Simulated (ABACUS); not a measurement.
# GeAs under changes of volume

One of the cells (21.107 Å³/atom); the others are scaled copies at fixed shape and fractional positions:

```
As Ge
1.0
    -1.86660    1.86660    3.02904
     1.86660   -1.86660    3.02904
     1.86660    1.86660   -3.02904
As Ge
1 1
Direct
  0.41595 0.41595 0.00000
  0.99805 0.99805 0.00000
```

Measurements of this composition are mostly on another form, of space group No. 12.

- Program: ABACUS 3.10.1
- Functional: PBE
- Potentials or basis: PseudoDojo NC SR 0.4.1 PBE standard
- Cutoff: 1361 eV
- Density cutoff: 5442 eV
- Basis: TZDP LCAO (the cutoffs set its grid)
- k mesh: 10 × 10 × 10
- Occupations: fermi-dirac, width 0.05 eV
- Spin: no spin polarisation

```csv
volume (Å³/atom),energy over the lowest point (meV/atom),pressure (GPa),largest force (eV/Å)
19.841,20.49,5.3,0.178
20.263,?,?,?
20.685,2.47,1.7,0.069
21.107,0.00,0.2,0.019
21.530,1.15,-1.1,0.028
21.952,5.67,-2.3,0.073
22.374,13.10,-3.3,0.115
```

**Question.** What does the run at 20.263 Å³/atom give?

**Answer.** Energy over the lowest point 9.16 meV/atom; pressure 3.4 GPa; largest force 0.122 eV/Å.

Worked out: A Birch-Murnaghan fit of order 3 (a polynomial in V^(-2/3)) to the other rows has its minimum at 21.17 Å³/atom with B0 = V·E''(V) = 69 GPa and B' = 4.8 at fixed shape and positions, which overstates the stiffness. It gives 9.15 meV/atom at 20.263 Å³/atom, against the run's 9.16, and -dE/dV = 3.4 GPa, against 3.4.

Energies are extrapolated to zero smearing.

Caveats: the atomic orbitals were generated for these runs and aren't a published set; the basis of atomic orbitals isn't converged, which shifts pressures, moduli and gaps.

Cost: 7 timed runs behind this (PBE equation of state; inputs of 2 atoms) needed 12 to 21 s of wall time each (median 17 s), on 4 MPI ranks of Intel Xeon Platinum 8375C (Ice Lake). Launch command: `OMP_NUM_THREADS=1 mpirun -np 4 abacus > log`. The hosts were shared, so the times are rough.
